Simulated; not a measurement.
# HgTe (Coloradoite) (F-43m): further runs

One crystal, HgTe (Coloradoite), is run at these levels: SVWN5, PBE; tasks: band structure, single point, equation of state.

Program: an electronic-structure code. These are calculated values, not measurements. Logs are shortened: lines on timing, memory, paths and dates and some standing lists are left out, and cuts for length are marked.

## 1. The structure

The structure is cubic, space group F-43m (No. 216). Conventional cell: a = 6.429 Å, b = 6.429 Å, c = 6.429 Å, α = 90.00°, β = 90.00°, γ = 90.00°. Around Hg (site symmetry -43m) lie 4 Te at 2.78 Å. Te (site symmetry -43m) has 4 Hg at 2.78 Å as nearest neighbours.

## 2. Band structure, SVWN5

File input.yaml:

```yaml
crystal:
  lattice:
    - [0.0, 3.2145, 3.2145]
    - [3.2145, 0.0, 3.2145]
    - [3.2145, 3.2145, 0.0]
  atoms:
    - { symbol: Hg, position: [0.0, 0.0, 0.0] }
    - { symbol: Te, position: [0.75, 0.75, 0.75] }
hamiltonian:
  xc: { exchange: slater, correlation: vwn5 }
  pseudopotentials: { kind: paw }
kpoints:
  mp_grid: { grid: [7, 7, 7] }
  band_path:
    path:
      - [[0.0, 0.0, 0.0], [0.5, 0.0, 0.5], [0.5, 0.25, 0.75], [0.375, 0.375, 0.75], [0.0, 0.0, 0.0], [0.5, 0.5, 0.5], [0.625, 0.25, 0.625], [0.5, 0.25, 0.75], [0.5, 0.5, 0.5], [0.375, 0.375, 0.75]]
      - [[0.625, 0.25, 0.625], [0.5, 0.0, 0.5]]
    npoints: 14
scf:
  occupations: { method: fermi_dirac, width: 0.05 }
  n_extra_bands: 6
output:
  forces: true
  stress: true
  eigenvalues: true
  fatbands: true
```

Potentials or basis: built-in PAW.

Launch:

```console
$ dft run input.yaml --threads 2 --pin off --max-ram 5120MiB --backend cpu --events-out ev --progress --plain --runs-dir out
```

What it wrote:

```text
Warning: RAYON_NUM_THREADS=2 ignored (pool sized by the plan → 2); use --threads N
scf.n_extra_bands = 6 over 18 filled bands (N_el = 36.0): the run solves 24 bands
Engine: dft, x86_64-unknown-linux-gnu
Pseudopotentials: kind: paw
Pseudopotential: Hg, paw, valence charge 20, recommended cutoff 420 eV (normal), Hg.paw
Pseudopotential: Te, paw, valence charge 16, recommended cutoff 420 eV (normal), Te.paw
Functional definition: unnamed
  exchange = slater_x
  correlation = vwn5_c
Crystal: 2 atoms, lattice volume = 66.431 Å³
Basis set: ecut = 420 eV, 1291 PW (Γ)
Bands: 24, of which v1, the nominal top of the filled ones, is band 18 counted from 1 (17 counted from 0)
Symmetry: 24 space group operations
Space group: F-43m (ITA 216), of the structure as read, at distance tolerance 4.1e-5 Å
k-points: 20 of 343 (time reversal used)
Non-local potential: Hg, projectors of the file, l = 0: 3, l = 1: 2, l = 2: 2, l = 3: 1
Non-local potential: Te, projectors of the file, l = 0: 2, l = 1: 2, l = 2: 2, l = 3: 2
PAW form: soft (Blöchl's): semilocal exchange-correlation on the pseudo side does not see the compensation charge
PAW frozen core: Hg, regenerated for the run's functional, and the local potential with it (the file was generated under x = pbe(κ = 0.804, μ = 0.2195149727645171), c = pbe(β = 0.06672455060314922))
PAW frozen core: Te, regenerated for the run's functional, and the local potential with it (the file was generated under x = pbe(κ = 0.804, μ = 0.2195149727645171), c = pbe(β = 0.06672455060314922))
PAW one-centre angular grid: Hg, 590 points (default); XC on 64 Gauss nodes
PAW one-centre angular grid: Te, 590 points (default); XC on 64 Gauss nodes
Initial density: superposition of atomic densities (neutral atoms: chi_scale 0, normalization atom), corrected by the library's trained network
Initial wavefunctions: pseudopotential atomic-orbital guess
Functional: x = slater, c = vwn5
SCF iter   1: F=—  HF=-20351.380914 eV  |F-HF|=—  |Δ(HF+E_count)|=         —  Δρ=4.41e-3  dr2=8.15e-3  ethr=1.77e-3  ⟨swp⟩=6.0  Hψ=2292  notcnv=0  defer=3
preconditioner: auto → none  [insulator: Δε(μ)=0.570 eV  Ē_g=12.030 eV  σ=0.050 eV  W_gap=0.69  n_scr=14 (ndim 8)  ℏωp=19.3 eV  f_vac=0.179  D(μ)=0.08/eV (n_scr^D=0)  ε∞_Penn≈3.6]
SCF iter   2: F=—  HF=-20351.378098 eV  |F-HF|=—  |Δ(HF+E_count)|=   2.82e-3  Δρ=1.87e-3  dr2=8.03e-4  ethr=2.26e-5  ⟨swp⟩=2.0  Hψ=998  notcnv=0  defer=22
SCF iter   3: F=—  HF=-20351.378121 eV  |F-HF|=—  |Δ(HF+E_count)|=   2.30e-5  Δρ=6.52e-4  dr2=1.08e-4  ethr=2.23e-6  ⟨swp⟩=1.0  Hψ=454  notcnv=0  defer=22
SCF iter   4: F=—  HF=-20351.378127 eV  |F-HF|=—  |Δ(HF+E_count)|=   6.53e-6  Δρ=5.68e-5  dr2=2.71e-6  ethr=2.99e-7  ⟨swp⟩=1.1  Hψ=456  notcnv=0  defer=22
SCF iter   5: F=—  HF=-20351.378131 eV  |F-HF|=—  |Δ(HF+E_count)|=   3.23e-6  Δρ=1.60e-5  dr2=1.48e-7  ethr=7.52e-9  ⟨swp⟩=2.0  Hψ=618  notcnv=0  defer=22
SCF iter   6: F=-20351.378131 eV  HF=-20351.378131 eV  |F-HF|=1.04e-9  |Δ(HF+E_count)|=   2.42e-8  Δρ=3.65e-6  dr2=5.00e-9  ethr=2.78e-10  ⟨swp⟩=9.2  Hψ=2195  notcnv=0
SCF 1 converged in 6 iterations: F = -20351.378131 eV  dr2 = 5.00e-9
NSCF: frozen V_eff on 142 k-points
SCF converged after 6 iterations
Free energy (F): -20351.378131 eV
Harris-Foulkes:  -20351.378131 eV  (|F-HF|=1.04e-9)
Internal energy: -20351.377446 eV  (E = F + TS)
E sigma→0 (E₀):  -20351.377788 eV
Entropy (-TS):   -0.000685 eV (-0.342 meV/atom)
Fermi energy:    8.704763 eV
--- Per-component energies (eV) ---
  E_band       = -776.458903
  E_kinetic    = 786.216281
  E_local      = -4782.533612  (includes V_loc(G=0)·N_el)
  E_nonlocal   = -224.438888
  E_hartree    = 2320.622643
  E_xc         = -342.968771
  E_vxc        = -367.091513  (∫ρ·V_xc dr)
  E_paw        = -14166.476416  (= ΣΔE_a)
  E_vpaw       = -829.860788  (= ΣTr[D̂ρ^β])
  E_aug_tail   = 0.000658  (compensation charges beyond the density's cutoff)
  E_ewald      = -3943.057611
  E_core_change = 1.258270  (= ΣΔE_core)
  E_smearing   = -0.000685  (= −TS)
  E_closure    = 0.000000  (closes the sum)
  Σ components = -20351.378131   (vs F -20351.378131, Δ=0.00e0)
--- Forces (eV/Å), atoms counted from 1 ---
  atom   1  Hg    -0.00000000     0.00000000     0.00000000
  atom   2  Te     0.00000000    -0.00000000    -0.00000000
  max |Σ_I F_I| component: 9.95e-17 eV/Å
--- Stress (GPa, compression-positive) ---
        0.126644       0.000000      -0.000000
       -0.000000       0.126644       0.000000
       -0.000000       0.000000       0.126644
  P = ⅓ Tr σ = 0.1266 GPa (1.266 kbar)
--- Band table (eV; the first three rows and the last of 20) ---
  k-point 0: bands = ["-106.4884", "-54.7914", "-54.7914", "-54.7914", "-28.0510", "-28.0510", "-28.0510", "-28.0412", "-28.0412", "-3.5289", "1.2263", "1.2263", "1.2263", "1.7798", "1.7798", "7.7777", "8.6644", "8.6644", "8.6644", "12.8258", "12.8258", "12.8258", "14.8782", "18.3580"]
  k-point 1: bands = ["-106.4884", "-54.7914", "-54.7914", "-54.7914", "-28.0511", "-28.0510", "-28.0510", "-28.0412", "-28.0412", "-3.4258", "1.2549", "1.2549", "1.2620", "1.7769", "1.7769", "6.4994", "8.4324", "8.4324", "9.3158", "12.7334", "13.1258", "13.1258", "16.0444", "17.3236"]
  k-point 2: bands = ["-106.4884", "-54.7915", "-54.7914", "-54.7914", "-28.0513", "-28.0509", "-28.0509", "-28.0411", "-28.0411", "-3.1796", "1.3129", "1.3129", "1.4449", "1.7807", "1.7807", "4.7591", "7.9896", "7.9896", "9.3940", "13.5525", "13.5525", "13.8095", "16.1056", "17.2850"]
  k-point 19: bands = ["-106.4884", "-54.7915", "-54.7915", "-54.7915", "-28.0514", "-28.0510", "-28.0505", "-28.0411", "-28.0408", "-2.7429", "1.4383", "1.4991", "1.7067", "1.7638", "2.3413", "3.0617", "5.6823", "6.4273", "11.4362", "12.9782", "14.2274", "15.1287", "17.2808", "18.7720"]
```

It took 7.3 s on 2 threads of Intel Xeon at 2.60GHz (Ice Lake), shared host; peak memory 0.45 GiB.

Results:

```yaml
Free_energy: -20351.3781 eV
Pressure: 0.1 GPa
Band_gap_on_the_k_mesh: none (metal or under the smearing width)
```

Levels at the corners of the path, in eV from the Fermi level:
```
point  band 15  band 16  band 17  band 18  band 19  band 20  band 21  band 22
    Γ    -6.92    -0.93    -0.04    -0.04    -0.04     4.12     4.12     4.12
    X    -6.47    -5.61    -2.40    -2.40     1.77     2.26     8.02     8.80
    W    -6.29    -5.72    -2.82    -2.69     3.06     4.46     5.13     6.00
    K    -6.38    -5.65    -3.07    -2.00     2.11     3.87     6.87     7.12
    Γ    -6.92    -0.93    -0.04    -0.04    -0.04     4.12     4.12     4.12
    L    -6.62    -5.70    -1.07    -1.07     0.53     4.94     4.94     6.57
    U    -6.38    -5.65    -3.07    -2.00     2.11     3.87     6.87     7.12
    W    -6.29    -5.72    -2.82    -2.69     3.06     4.46     5.13     6.00
    L    -6.62    -5.70    -1.07    -1.07     0.53     4.94     4.94     6.57
    K    -6.38    -5.65    -3.07    -2.00     2.11     3.87     6.87     7.12
    U    -6.38    -5.65    -3.07    -2.00     2.11     3.87     6.87     7.12
    X    -6.47    -5.61    -2.40    -2.40     1.77     2.26     8.02     8.80
```

Caveat: spin-orbit coupling is left out, which moves the levels of the heavy elements; the PAW data sets come from PBE, with cores solved anew for the run's functional, which leaves a small shift of forces and pressure.

## 3. Single point, PBE, 31.22 Å³/atom (volume scaled by 0.94)

File input.yaml:

```yaml
crystal:
  lattice:
    - [0.0, 3.1488795465, 3.1488795465]
    - [3.1488795465, 0.0, 3.1488795465]
    - [3.1488795465, 3.1488795465, 0.0]
  atoms:
    - { symbol: Hg, position: [0.0, 0.0, 0.0] }
    - { symbol: Te, position: [0.75, 0.75, 0.75] }
hamiltonian:
  xc: pbe
  pseudopotentials: { kind: paw, core: small }
kpoints:
  mp_grid: { grid: [7, 7, 7] }
scf:
  occupations: { method: fermi_dirac, width: 0.05 }
output:
  forces: true
  stress: true
  eigenvalues: true
```

Potentials or basis: built-in PAW.

Launch:

```console
$ dft run input.yaml --threads 2 --pin off --max-ram 5120MiB --backend cpu --events-out ev --progress --plain --runs-dir out
```

What it wrote:

```text
Warning: RAYON_NUM_THREADS=2 ignored (pool sized by the plan → 2); use --threads N
Engine: dft, x86_64-unknown-linux-gnu
Pseudopotentials: kind: paw
Pseudopotential: Hg, paw, valence charge 20, recommended cutoff 420 eV (normal), Hg.paw
Pseudopotential: Te, paw, valence charge 16, recommended cutoff 420 eV (normal), Te.paw
Functional definition: PBE
  parameter kappa = 0.804
  parameter beta = 0.06672455060314922
  exchange = pbe_x(kappa = kappa, mu = beta*pi^2/3)
  correlation = pbe_c(beta = beta)
Crystal: 2 atoms, lattice volume = 62.445 Å³
Basis set: ecut = 420 eV, 1243 PW (Γ), exchange–correlation on 60×60×60 points (8 copies of the dense FFT grid, shifted against one another)
Bands: 22, of which v1, the nominal top of the filled ones, is band 18 counted from 1 (17 counted from 0)
Symmetry: 24 space group operations
Space group: F-43m (ITA 216), of the structure as read, at distance tolerance 4.0e-5 Å
k-points: 20 of 343 (time reversal used)
Non-local potential: Hg, projectors of the file, l = 0: 3, l = 1: 2, l = 2: 2, l = 3: 1
Non-local potential: Te, projectors of the file, l = 0: 2, l = 1: 2, l = 2: 2, l = 3: 2
PAW form: soft (Blöchl's): semilocal exchange-correlation on the pseudo side does not see the compensation charge
PAW one-centre angular grid: Hg, 590 points (default); XC on 64 Gauss nodes
PAW one-centre angular grid: Te, 590 points (default); XC on 64 Gauss nodes
Initial density: superposition of atomic densities (neutral atoms: chi_scale 0, normalization atom), corrected by the library's trained network
Initial wavefunctions: pseudopotential atomic-orbital guess
Functional: x = pbe(κ = 0.804, μ = 0.2195149727645171), c = pbe(β = 0.06672455060314922)
[... 15 lines left out ...]
Entropy (-TS):   -0.000633 eV (-0.317 meV/atom)
Fermi energy:    10.104224 eV
--- Per-component energies (eV) ---
  E_band       = -735.995867
  E_kinetic    = 786.803511
  E_local      = -4632.816409  (includes V_loc(G=0)·N_el)
  E_nonlocal   = -238.173916
  E_hartree    = 2268.485069
  E_xc         = -345.976860
  E_vxc        = -368.201414  (∫ρ·V_xc dr)
  E_paw        = -14606.586635  (= ΣΔE_a)
  E_vpaw       = -820.576438  (= ΣTr[D̂ρ^β])
  E_aug_tail   = 0.000737  (compensation charges beyond the density's cutoff)
  E_ewald      = -4025.228181
  E_smearing   = -0.000633  (= −TS)
  E_closure    = 0.000000  (closes the sum)
  Σ components = -20793.493317   (vs F -20793.493317, Δ=0.00e0)
--- Forces (eV/Å), atoms counted from 1 ---
  atom   1  Hg    -0.00000000    -0.00000000     0.00000000
  atom   2  Te     0.00000000     0.00000000     0.00000000
  max |Σ_I F_I| component: 8.79e-17 eV/Å
--- Stress (GPa, compression-positive) ---
        8.577536       0.000000      -0.000000
       -0.000000       8.577536       0.000000
       -0.000000       0.000000       8.577536
  P = ⅓ Tr σ = 8.5775 GPa (85.775 kbar)
--- Band table (eV; the first three rows and the last of 20) ---
  k-point 0: bands = ["-105.2002", "-53.6606", "-53.6606", "-53.6606", "-26.9292", "-26.9292", "-26.9292", "-26.9175", "-26.9175", "-2.5231", "2.2207", "2.2207", "2.2207", "2.8509", "2.8509", "9.5422", "10.0665", "10.0665", "10.0665", "14.1589", "14.1589", "14.1589"]
  k-point 1: bands = ["-105.2002", "-53.6606", "-53.6606", "-53.6606", "-26.9293", "-26.9291", "-26.9291", "-26.9175", "-26.9175", "-2.4069", "2.2532", "2.2532", "2.2576", "2.8474", "2.8474", "7.9679", "9.8021", "9.8021", "10.8962", "14.1867", "14.4882", "14.4882"]
  k-point 2: bands = ["-105.2002", "-53.6607", "-53.6606", "-53.6606", "-26.9296", "-26.9290", "-26.9290", "-26.9174", "-26.9174", "-2.1286", "2.3190", "2.3190", "2.4551", "2.8519", "2.8519", "6.0261", "9.3045", "9.3045", "10.9460", "14.9451", "14.9451", "15.4486"]
  k-point 19: bands = ["-105.2002", "-53.6608", "-53.6607", "-53.6607", "-26.9299", "-26.9293", "-26.9286", "-26.9174", "-26.9170", "-1.6328", "2.4541", "2.5339", "2.7661", "2.8290", "3.5109", "4.1570", "6.7724", "7.5843", "13.0000", "14.4712", "15.7618", "16.6158"]
```

Wall time 1.2 s (2 threads of Intel Xeon at 2.60GHz (Ice Lake), shared host); peak memory 0.4 GiB.

What came out:

```
Free energy            : -20793.4933 eV
Pressure               : 8.6 GPa
Band gap on the k mesh : none (metal or under the smearing width)
```

## 4. Single point, PBE, 31.89 Å³/atom (volume scaled by 0.96)

Edit input.yaml of step 3 so:

```diff
@@ -2,5 +2,5 @@
   lattice:
-    - [0.0, 3.1488795465, 3.1488795465]
-    - [3.1488795465, 0.0, 3.1488795465]
-    - [3.1488795465, 3.1488795465, 0.0]
+    - [0.0, 3.1710554852, 3.1710554852]
+    - [3.1710554852, 0.0, 3.1710554852]
+    - [3.1710554852, 3.1710554852, 0.0]
   atoms:
@@ -19 +19,5 @@
   eigenvalues: true
+  write_density: true
+  write_potential: true
+  elf: true
+  volumetric_format: npy
```

Launch:

```console
$ dft run input.yaml --threads 2 --pin off --max-ram 5120MiB --backend cpu --events-out ev --progress --plain --runs-dir out
```

It took 1.4 s on 2 threads of Intel Xeon at 2.60GHz (Ice Lake), shared host; peak memory 0.4 GiB.

It converged, with:

```
Free energy            : -20793.5581 eV
Pressure               : 7.1 GPa
Band gap on the k mesh : none (metal or under the smearing width)
```

## 5. Single point, PBE, 32.55 Å³/atom (volume scaled by 0.98)

File input.yaml:

```yaml
crystal:
  lattice:
    - [0.0, 3.1929255244, 3.1929255244]
    - [3.1929255244, 0.0, 3.1929255244]
    - [3.1929255244, 3.1929255244, 0.0]
  atoms:
    - { symbol: Hg, position: [0.0, 0.0, 0.0] }
    - { symbol: Te, position: [0.75, 0.75, 0.75] }
hamiltonian:
  xc: pbe
  pseudopotentials: { kind: paw, core: small }
kpoints:
  mp_grid: { grid: [7, 7, 7] }
scf:
  occupations: { method: fermi_dirac, width: 0.05 }
output:
  forces: true
  stress: true
  eigenvalues: true
```

Launch:

```console
$ dft run input.yaml --threads 2 --pin off --max-ram 5120MiB --backend cpu --events-out ev --progress --plain --runs-dir out
```

Wall time 1.3 s (2 threads of Intel Xeon at 2.60GHz (Ice Lake), shared host); peak memory 0.37 GiB.

It converged, with:

- Free energy: -20793.6113 eV
- Pressure: 5.8 GPa
- Band gap on the k mesh: none (metal or under the smearing width)

## 6. Single point, PBE, 33.22 Å³/atom

Edit input.yaml of step 5 so:

```diff
@@ -2,5 +2,5 @@
   lattice:
-    - [0.0, 3.1929255244, 3.1929255244]
-    - [3.1929255244, 0.0, 3.1929255244]
-    - [3.1929255244, 3.1929255244, 0.0]
+    - [0.0, 3.2145, 3.2145]
+    - [3.2145, 0.0, 3.2145]
+    - [3.2145, 3.2145, 0.0]
   atoms:
```

Potentials or basis: built-in PAW.

Launch:

```console
$ dft run input.yaml --threads 2 --pin off --max-ram 5120MiB --backend cpu --events-out ev --progress --plain --runs-dir out
```

It took 1.2 s on 2 threads of Intel Xeon at 2.60GHz (Ice Lake), shared host; peak memory 0.4 GiB.

The run converged. Its results:

```
Free energy            : -20793.6539 eV
Pressure               : 4.6 GPa
Band gap on the k mesh : none (metal or under the smearing width)
```

## 7. Single point, PBE, 33.88 Å³/atom (volume scaled by 1.02)

Edit input.yaml of step 6 so:

```diff
@@ -2,5 +2,5 @@
   lattice:
-    - [0.0, 3.2145, 3.2145]
-    - [3.2145, 0.0, 3.2145]
-    - [3.2145, 3.2145, 0.0]
+    - [0.0, 3.2357886999, 3.2357886999]
+    - [3.2357886999, 0.0, 3.2357886999]
+    - [3.2357886999, 3.2357886999, 0.0]
   atoms:
```

Launch:

```console
$ dft run input.yaml --threads 2 --pin off --max-ram 5120MiB --backend cpu --events-out ev --progress --plain --runs-dir out
```

Run time: 1.2 s. Hardware: 2 threads of Intel Xeon at 2.60GHz (Ice Lake), shared host; peak memory 0.41 GiB.

The run converged. Its results:

- Free energy: -20793.6872 eV
- Pressure: 3.5 GPa
- Band gap on the k mesh: none (metal or under the smearing width)

## 8. Single point, PBE, 34.54 Å³/atom (volume scaled by 1.04)

Edit input.yaml of step 7 so:

```diff
@@ -2,5 +2,5 @@
   lattice:
-    - [0.0, 3.2357886999, 3.2357886999]
-    - [3.2357886999, 0.0, 3.2357886999]
-    - [3.2357886999, 3.2357886999, 0.0]
+    - [0.0, 3.2568009036, 3.2568009036]
+    - [3.2568009036, 0.0, 3.2568009036]
+    - [3.2568009036, 3.2568009036, 0.0]
   atoms:
@@ -19 +19,5 @@
   eigenvalues: true
+  write_density: true
+  write_potential: true
+  elf: true
+  volumetric_format: npy
```

Launch:

```console
$ dft run input.yaml --threads 2 --pin off --max-ram 5120MiB --backend cpu --events-out ev --progress --plain --runs-dir out
```

Run time: 1.7 s. Hardware: 2 threads of Intel Xeon at 2.60GHz (Ice Lake), shared host; peak memory 0.42 GiB.

It converged, with:

```
Free energy            : -20793.7122 eV
Pressure               : 2.5 GPa
Band gap on the k mesh : none (metal or under the smearing width)
```

## 9. Single point, PBE, 35.21 Å³/atom (volume scaled by 1.06)

File input.yaml:

```yaml
crystal:
  lattice:
    - [0.0, 3.2775454177, 3.2775454177]
    - [3.2775454177, 0.0, 3.2775454177]
    - [3.2775454177, 3.2775454177, 0.0]
  atoms:
    - { symbol: Hg, position: [0.0, 0.0, 0.0] }
    - { symbol: Te, position: [0.75, 0.75, 0.75] }
hamiltonian:
  xc: pbe
  pseudopotentials: { kind: paw, core: small }
kpoints:
  mp_grid: { grid: [7, 7, 7] }
scf:
  occupations: { method: fermi_dirac, width: 0.05 }
output:
  forces: true
  stress: true
  eigenvalues: true
```

Potentials or basis: built-in PAW.

Launch:

```console
$ dft run input.yaml --threads 2 --pin off --max-ram 5120MiB --backend cpu --events-out ev --progress --plain --runs-dir out
```

Run time: 1.2 s. Hardware: 2 threads of Intel Xeon at 2.60GHz (Ice Lake), shared host; peak memory 0.41 GiB.

It converged, with:

| Quantity | Value |
| --- | --- |
| Free energy | -20793.7297 eV |
| Pressure | 1.7 GPa |
| Band gap on the k mesh | none (metal or under the smearing width) |

## 10. Equation of state, PBE

Potentials or basis: built-in PAW small core.

No new run: the results of the series are fitted here.

What came out:

```yaml
Equilibrium_volume: "36.80 Å³/atom (rough: see the caveat)"
Bulk_modulus: 34 GPa (rough)
```

Energy against volume, from the lowest point:
```
volume (Å³/atom)  energy (meV/atom)
          31.223             118.19
          31.887              85.77
          32.551              59.21
          33.215              37.89
          33.880              21.23
          34.544               8.74
          35.208               0.00
```

Caveat: the minimum lies near or beyond the end of the volumes run. The run has no spin-orbit coupling, so splittings on Hg, Te are missing.
